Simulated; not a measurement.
Relaxed structure of CCl4 on the (110) surface of AlAs, one molecule per 45.4 Å² (the molecule's atoms stand last):

```xyz
21
Lattice="8.0104 0.0000 0.0000 0.0000 5.6642 0.0000 0.0000 0.0000 26.8972" Properties=species:S:1:pos:R:3 pbc="T T T"
Al    2.0026    2.8321    8.0000
Al    6.0078    2.8321    8.0000
As    4.0052    1.4160    8.0000
As    0.0000    1.4160    8.0000
Al    4.0052    0.0000   10.0026
Al    0.0000    0.0000   10.0026
As    6.0078    4.2481   10.0026
As    2.0026    4.2481   10.0026
Al    6.0190    2.8592   12.1154
Al    2.0065    2.8365   12.0820
As    0.0017    1.4359   12.0188
As    4.0187    1.4446   12.0147
Al    0.0166   -0.4014   13.5773
Al    4.0201   -0.4093   13.5494
As    2.0239    4.0505   14.2116
As    6.0186    4.0794   14.2596
Cl   -0.0724    3.0213   17.2988
C     1.3442    2.0212   17.6748
Cl    1.0749    1.1339   19.1912
Cl    1.5912    0.8268   16.3404
Cl    2.7954    3.0331   17.8222
```

Level of theory: DFT PBE+D3(BJ), scalar-relativistic, plane waves, PAW. Cutoff 420 eV; k points 2×3×1 on the computed 21-atom cell (Γ-centred); Gaussian smearing, width 0.05 eV; no spin polarisation. A dipole correction removes the field between periodic images along c.

The slab and the molecular layer are also computed alone at these places.

(1) How does the adsorption energy per molecule split into interaction and deformation?

(2) How much charge moves across the plane at z = 15.30 Å, midway between slab and molecule?

Results:

(1) E_ads = -0.432 eV: interaction of the rigid parts -0.363 eV, deformation of the slab +0.008 eV, deformation of the molecule with its lateral interactions -0.077 eV.

(2) No net charge (under 0.01 e); half the integral of |Δρ| is 0.08 e.

Wall time of the runs, where recorded: PBE+D3(BJ) cell relaxation (2 atoms), 1.8 s; PBE+D3(BJ) single point (3 runs, 5 to 21 atoms), 3 to 19 s each; PBE+D3(BJ) relaxation (5 runs, 5 to 21 atoms), 9.5 s to 7.2 min each. They ran on 4 threads of various Arm Neoverse and Intel Xeon processors. Launch command of the longest: `dft run input.yaml --threads 4 --pin off --max-ram 10240MiB --backend cpu --events-out ev --progress --plain --runs-dir out`. This isn't a like-for-like benchmark. The hosts were shared, so the times are rough. The program was a development build.
